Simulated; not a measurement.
## What a trial cell of GePd₂ relaxes into

All numbers below come from DFT PBE, scalar-relativistic, plane waves, PAW. Cutoff 420 eV, Gaussian smearing, Γ-centred meshes. Cell and atoms relax first on a coarse mesh and then on a finer one. In between, the cell is made exact in the group found at 0.06 Å. In metals the finer mesh still leaves noise of several meV/atom or more. The steps can't lower the symmetry of their start. No spin polarisation in the relaxation; trial moments died out in a coarse test.

The guess for GePd₂ was made by a generator: random cell by space group and Wyckoff sites (P-3m1, No. 164). The dimensions are guesses.

```xyz
3
Lattice="3.5251 0.0000 0.0000 -1.7626 3.0529 0.0000 0.0000 0.0000 5.1328" Properties=species:S:1:pos:R:3 pbc="T T T"
Ge    0.0000    0.0000    2.5664
Pd    0.0000    2.0352    2.8226
Pd    1.7626    1.0176    2.3102
```

The zero of energy is the elements' standard structures at the same level; no fitted shifts are applied.

**Question.** Where does the relaxation end?

**Answer.** The symmetry stays P-3m1 (No. 164). The volume per atom shrinks by 14.8 %, from 18.4 to 15.7 Å³. The shortest distance goes from 2.05 Å (Ge–Pd) to 2.54 Å (Ge–Pd). The ratio c/a of the conventional cell changes by a factor of 0.52. The energy falls by about 5.6 eV/atom (the start's value is from the coarse mesh). The end is written in a standard setting, so origin, axes and order of atoms can differ from the start's. Conventional cell: a = 4.170 Å, c = 3.127 Å. Ge has 6 Pd at 2.54 Å; Pd is surrounded by 3 Ge at 2.54 Å, 6 Pd at 2.85–2.89 Å and 2 Pd at 3.13 Å.

```cif
data_structure
_symmetry_space_group_name_H-M 'P 1'
_symmetry_Int_Tables_number 1
_cell_length_a 4.1697
_cell_length_b 4.1697
_cell_length_c 3.1275
_cell_angle_alpha 90.000
_cell_angle_beta 90.000
_cell_angle_gamma 120.000
_cell_volume 47.09
loop_
_atom_site_label
_atom_site_type_symbol
_atom_site_fract_x
_atom_site_fract_y
_atom_site_fract_z
_atom_site_occupancy
Ge1 Ge 0.00000 0.00000 0.50000 1
Pd1 Pd 0.33333 0.66667 0.75570 1
Pd2 Pd 0.66667 0.33333 0.24430 1
```

**Question.** How does it come out in energy, and is it a metal?

**Answer.**

| Property | Result |
| --- | --- |
| Formation energy | −0.45 eV/atom |
| Gap on the 12×12×14 mesh of the 3-atom cell | 0 eV (a metal) |

The last run used Gaussian smearing of 0.10 eV. Symmetry constrained the relaxation, so the result can be a saddle point. In all, the 4 runs took 2.5 min on 1 thread of Arm Neoverse V2, on a shared host. Another cell of GePd2 relaxed alike, in P-62m (a Materials Project cell), lies 88 meV/atom lower, so this cell isn't the stable form at this level.
